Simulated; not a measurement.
The system is NbAl3.

```
Nb Al
1.0
    -1.91698    1.91698    4.29245
     1.91698   -1.91698    4.29245
     1.91698    1.91698   -4.29245
Nb Al
1 3
Cartesian
  0.0000 0.0000 0.0000
  1.9170 0.0000 2.1462
  0.0000 1.9170 2.1462
  0.0000 0.0000 4.2925
```

The cell comes from a database or a generator and needn't be the stable form of this composition.

Base run:

```yaml
Program: an electronic-structure code
Functional: PBEsol
Potentials_or_basis: built-in PAW
Cutoff: 420 eV
Density_cutoff: 1680 eV
k_mesh: 10 × 10 × 10
Occupations: fermi-dirac, width 0.05 eV
Spin: no spin polarisation
```

Its results: band gap on the k mesh none (metal or under the smearing width); pressure -1.0 GPa.

Task: The run is repeated on the same cell with these changes: functional from PBEsol to BLYP. What comes out?

Result: Band gap on the k mesh none (metal or under the smearing width); pressure 5.7 GPa.

BLYP binds less tightly than PBEsol, so the same cell stands under more pressure.

Caveats: the PAW data sets come from PBE, with cores solved anew for the run's functional, which leaves a small shift of forces and pressure; the potentials were made for another functional, which shifts forces and pressure (some runs).

Not every run made on this cell is shown here.

Wall-clock times with 4 atoms in the input: BLYP band structure, 8.1 s on one thread of Intel Xeon at 2.3 GHz; PBEsol band structure, 8.2 s on 2 threads of Arm Neoverse V1. Each time covers all that its run computed. The hosts were shared with other jobs. The program was a development build.
